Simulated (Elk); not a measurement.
**Bands of VFe**

```yaml
crystal:
  lattice:
    - [2.91000, 0.00000, 0.00000]
    - [0.00000, 2.91000, 0.00000]
    - [0.00000, 0.00000, 2.91000]
  atoms:
    - { symbol: V, position: [0.50000, 0.50000, 0.50000] }
    - { symbol: Fe, position: [0.00000, 0.00000, 0.00000] }
```

Atoms are numbered in the order listed.

The geometry is COD entry 1522880, unchecked; take it as a test cell.

Runs of this kind can end on a higher state of the open shell or of the magnetic order, so this needn't be the ground state of the method.

These are results of DFT, PBE, all-electron APW+lo, Dirac cores, scalar-relativistic bands (Elk 11.2.3 with local patches), not measurements.

Sampling and basis: a Γ-centred 10×10×10 k mesh, Fermi–Dirac smearing of 0.0816 eV, R·Kmax = 8 on the mean sphere radius, lmax = 10, spin-polarised from start moments V1 up, Fe2 up, ending with a cell moment of 0.81 μB; no run of a second program bears this one out, and levels, gaps and moments can depend on Elk's basis and start.

Points in fractions of the reciprocal vectors of this cell: Γ (0, 0, 0), X (0, 0.5, 0), M (0.5, 0.5, 0), R (0.5, 0.5, 0.5). The path joins them by straight lines in the order Γ–X–M–Γ–R–X–R–M; legs that retrace an earlier one aren't tabulated. Energies are in eV from the Fermi level.

**Question.** Metal or insulator at this level of theory?

**Answer.** No gap opens: metallic or semimetallic.

**Question.** Tabulate bands 13 to 18 of the spin-up channel, counted from the lowest band of the run, along the path.

**Answer.** 
| k (1/Å) | point | band 13 | band 14 | band 15 | band 16 | band 17 | band 18 |
| --- | --- | --- | --- | --- | --- | --- | --- |
| 0.00 | Γ | -1.63 | -1.63 | 0.42 | 0.42 | 2.16 | 2.16 |
| 0.22 |  | -1.64 | -1.58 | 0.31 | 0.46 | 1.92 | 1.92 |
| 0.43 |  | -1.67 | -1.45 | 0.00 | 0.56 | 1.36 | 1.36 |
| 0.65 |  | -1.69 | -1.27 | -0.46 | 0.59 | 0.76 | 0.76 |
| 0.86 |  | -1.69 | -1.11 | -0.97 | 0.31 | 0.31 | 0.37 |
| 1.08 | X | -1.68 | -1.22 | -1.03 | 0.14 | 0.14 | 0.16 |
| 1.30 |  | -1.80 | -1.38 | -0.81 | -0.17 | 0.51 | 0.58 |
| 1.51 |  | -1.91 | -1.72 | -0.35 | -0.17 | 0.97 | 1.14 |
| 1.73 |  | -2.10 | -1.00 | -0.42 | 0.41 | 1.15 | 1.71 |
| 1.94 |  | -1.29 | -0.41 | 0.02 | 0.82 | 0.97 | 2.09 |
| 2.16 | M | -0.85 | -0.32 | 0.68 | 0.68 | 0.93 | 2.23 |
| 2.41 |  | -1.38 | -0.74 | 0.28 | 0.68 | 0.82 | 1.98 |
| 2.67 |  | -2.07 | -1.68 | 0.05 | 0.49 | 0.61 | 1.39 |
| 2.92 |  | -1.94 | -1.48 | 0.17 | 0.31 | 0.53 | 0.88 |
| 3.18 |  | -1.77 | -1.30 | 0.20 | 0.47 | 1.00 | 1.06 |
| 3.43 |  | -1.65 | -1.51 | 0.33 | 0.43 | 1.78 | 1.82 |
| 3.69 | Γ | -1.63 | -1.63 | 0.42 | 0.42 | 2.16 | 2.16 |
| 3.95 |  | -1.69 | -1.48 | 0.38 | 0.39 | 1.62 | 2.03 |
| 4.22 |  | -1.91 | -1.34 | 0.35 | 0.36 | 0.76 | 1.68 |
| 4.49 |  | -2.26 | -1.99 | 0.42 | 0.42 | 1.09 | 1.28 |
| 4.75 |  | -2.59 | -2.59 | 0.24 | 0.24 | 1.28 | 1.28 |
| 5.02 |  | -2.45 | -2.45 | -0.24 | -0.24 | 1.72 | 1.72 |
| 5.29 |  | -2.30 | -2.30 | -0.66 | -0.66 | 2.15 | 2.15 |
| 5.56 | R | -2.27 | -2.27 | -0.82 | -0.82 | 2.32 | 2.32 |
| 5.81 |  | -2.35 | -2.05 | -0.75 | -0.62 | 2.10 | 2.24 |
| 6.06 |  | -2.43 | -1.74 | -0.59 | -0.25 | 1.54 | 2.05 |
| 6.32 |  | -2.33 | -1.63 | -0.39 | 0.03 | 0.82 | 1.91 |
| 6.57 |  | -2.00 | -1.68 | -0.21 | 0.05 | 0.16 | 1.81 |
| 6.83 |  | -1.70 | -1.46 | -0.71 | -0.07 | 0.16 | 0.97 |
| 7.08 | X | -1.68 | -1.22 | -1.03 | 0.14 | 0.14 | 0.16 |
| 8.61 | R | -2.27 | -2.27 | -0.82 | -0.82 | 2.32 | 2.32 |
| 8.88 |  | -1.96 | -1.96 | -0.82 | -0.60 | 2.01 | 2.31 |
| 9.15 |  | -1.20 | -1.20 | -0.84 | -0.39 | 1.46 | 2.28 |
| 9.42 |  | -0.85 | -0.33 | -0.15 | -0.15 | 1.07 | 2.26 |
| 9.69 | M | -0.85 | -0.32 | 0.68 | 0.68 | 0.93 | 2.23 |

Cost: the Elk run behind this (2 atoms in its input) took 5.4 min of wall time on one thread (processor not recorded).
